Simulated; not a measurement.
A plane-wave DFT run (scalar-relativistic PAW potentials unless the input names others): input and command.

```yaml
crystal:
  lattice:
    - [2.7263437076, 0.0, 0.0]
    - [0.0, 2.7263437076, 0.0]
    - [0.0, 0.0, 3.642149545]
  atoms:
    - { symbol: V, position: [0.5, 0.5, 0.5] }
    - { symbol: Ir, position: [0.0, 0.0, 0.0] }
basis:
  ecutwfc: 420
  xc_grid: 3
kpoints:
  mp_grid: { grid: [16, 16, 12] }
hamiltonian:
  xc: pbesol
scf:
  occupations: { method: gaussian, width: 0.3 }
output:
  forces: true
  eigenvalues: true
  stress: true
```

```bash
dft run input.yaml --threads 1 --pin off --max-ram 1331MiB --backend cpu --events-out ev --progress --plain --runs-dir out
```

Abridged log:
```
Basis set: ecut = 420 eV, 537 PW (Γ), exchange–correlation on 60×60×75 points (27 copies of the dense FFT grid, shifted against one another)
Bands: 19, of which v1, the nominal top of the filled ones, is band 15 counted from 1 (14 counted from 0)
Symmetry: 16 space group operations
k-points: 315 of 3072
SCF iter   1: F=—  HF=-14685.373519 eV  |F-HF|=—  |Δ(HF+E_count)|=         —  Δρ=8.91e-3  dr2=2.16e-2  ethr=1.77e-3  ⟨swp⟩=4.0  Hψ=21982  notcnv=0
SCF iter   2: F=—  HF=-14685.372570 eV  |F-HF|=—  |Δ(HF+E_count)|=   9.49e-4  Δρ=5.17e-3  dr2=8.58e-3  ethr=7.19e-5  ⟨swp⟩=1.0  Hψ=8505  notcnv=0
SCF iter   3: F=—  HF=-14685.371917 eV  |F-HF|=—  |Δ(HF+E_count)|=   6.53e-4  Δρ=7.66e-4  dr2=1.32e-4  ethr=2.86e-5  ⟨swp⟩=1.6  Hψ=6201  notcnv=0
SCF iter   4: F=—  HF=-14685.371875 eV  |F-HF|=—  |Δ(HF+E_count)|=   4.19e-5  Δρ=1.77e-4  dr2=4.35e-6  ethr=4.40e-7  ⟨swp⟩=2.0  Hψ=10433  notcnv=0
SCF iter   5: F=—  HF=-14685.371873 eV  |F-HF|=—  |Δ(HF+E_count)|=   1.77e-6  Δρ=4.33e-5  dr2=2.03e-7  ethr=1.45e-8  ⟨swp⟩=2.0  Hψ=9162  notcnv=0
SCF iter   6: F=-14685.371874 eV  HF=-14685.371874 eV  |F-HF|=1.11e-8  |Δ(HF+E_count)|=   1.13e-7  Δρ=9.05e-6  dr2=1.74e-8  ethr=3.33e-10  ⟨swp⟩=5.1  Hψ=23787  notcnv=0
SCF 1 converged in 6 iterations: F = -14685.371874 eV  dr2 = 1.74e-8
SCF converged after 6 iterations
Free energy (F): -14685.371874 eV
Harris-Foulkes:  -14685.371874 eV  (|F-HF|=1.11e-8)
Internal energy: -14685.276914 eV  (E = F + TS)
E sigma→0 (E₀):  -14685.324394 eV
Entropy (-TS):   -0.094960 eV (-47.480 meV/atom)
Fermi energy:    21.573431 eV
--- Forces (eV/Å), atoms counted from 1 ---
  atom   1  V      0.00000000     0.00000000     0.00000000
  atom   2  Ir     0.00000000     0.00000000     0.00000000
--- Stress (GPa, compression-positive) ---
       -1.790123       0.000000       0.000000
        0.000000      -1.790123       0.000000
        0.000000       0.000000      -1.334955
  P = ⅓ Tr σ = -1.6384 GPa (-16.384 kbar)
```

Apart from outputs, empty bands and the relaxation, which only the reference makes, the input differs from a reference run on usual settings in basis.xc_grid: not typed → 3; scf.occupations.width: 0.1 → 0.3. The reference, at the same geometry, ended its own course with pressure -2.00 GPa, largest force 0.000 eV/Å, no gap on the mesh. This run converged in 6 SCF iterations with an energy at zero smearing 0.52 meV/atom above the reference's, pressure -1.64 GPa, largest force 0.000 eV/Å, no gap on the mesh. Its smearing width is looser than usual, and the result moved.

Timing: of two timed runs behind this (inputs of 2 atoms), the shorter took 14 s of wall time and the longer 84 s, on one thread (processor not recorded). The program was a development build.
